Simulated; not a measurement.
Runs of the program on BP. The structure is cubic, space group F-43m (No. 216). Conventional cell: a = 4.538 Å, b = 4.538 Å, c = 4.538 Å, α = 90.00°, β = 90.00°, γ = 90.00°. P (site symmetry -43m) is surrounded by 4 B at 1.97 Å. B (site symmetry -43m) has 4 P at 1.97 Å as nearest neighbours.

```tsv
task	level	cell	cutoff (eV)	gap on the mesh (eV)	pressure (GPa)	relaxed volume (Å³/atom)
relaxation of cell and atoms	PBE+D4	relaxed	-	1.22	0.0	11.42
relaxation of cell and atoms	PBE	relaxed	-	1.26	0.0	11.76
band structure	RPBE	as given	280	1.27	(a)	-
band structure	r2SCAN	as given	281	(c)	-0.2	-
density of states	BLYP+D3(BJ)	as given	283	1.51	-3.4	-
relaxation of cell and atoms	BLYP	relaxed	-	(d)	0.0	(b)
```

Alike in all rows: potentials or basis all-electron LAPW, scalar-relativistic; no spin polarisation; k mesh 10 × 10 × 10; smearing fermi-dirac 0.05 eV; basis error allowed 0.001 eV/atom.

Q: Fill in the values left out.

A: (a) 3.9; (b) 12.14; (c) 1.42; (d) 1.56.

A k mesh can miss the band edges.

Time and hardware: 6 timed runs behind this (inputs of 2 atoms) took 5.6 to 17 s of wall time each (median 11 s), on one thread of Arm Neoverse V1. Of these: RPBE band structure, 7.2 s; PBE+D4 cell relaxation, 17 s. This isn't a like-for-like benchmark. The hosts were shared with other jobs. The program was a development build.
